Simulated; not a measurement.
## MoW: strain energy, fitted

MoW, Cmmm, a = 3.142 Å, b = 4.444 Å, c = 4.444 Å. The structure is a Materials Project entry; whether it is the stable form wasn't checked. The program: PBEsol, PAW, 420 eV, Γ-centred 14×10×10 mesh on 4 atoms, Gaussian smearing 0.10 eV; no spin polarisation. Series: uniaxial strain along c, with a, b and atoms relaxed; x is the strain in per cent. y is the free energy over the unstrained cell, V0 = 15.515 Å³/atom.

| x (%) | y (meV/atom) |
| --- | --- |
| -3.0 | ? |
| -1.5 | 3.79 |
| 0.0 | 0.00 |
| 1.5 | 4.05 |
| 3.0 | 15.41 |

Q: Fit y = c2 x² + c3 x³ to the other rows, turn c2 into a modulus, and predict the missing energy.

A: Least squares on the rows shown. y = 1.7138 x² + 0.00065041 x³. In eV per unit strain² c2 is 17.14; this is Young's modulus along the axis (E = ½ Y V0 ε²): 2 × 17.14 × 160.2 / (15.515) = 354 GPa. The unstrained cell keeps some stress along the strain, worth a slope of 0.11 meV/atom per %, which the form leaves out. At x = -3.0 the fit asked for gives 15.41 meV/atom. The run gave 16.02 meV/atom, so the fit is 0.61 meV/atom too low, 3.8 % of the span of the series, against an rms of 0.12 meV/atom on the fitted rows. The row lies outside the fitted range. With a term in x⁴ added, a fit to the same known rows (none to spare) predicts 13.33 meV/atom, further off still.

Spin–orbit coupling is left out, which can shift energies with elements as heavy as these.

Wall-clock times with 4 atoms in the input, where recorded: PBEsol single point, 24 s; PBEsol cell relaxation (4 runs), 2 to 2.8 min each. They ran on one thread (processor not recorded). The times give a sense of scale, and aren't a controlled comparison. The program was a development build.
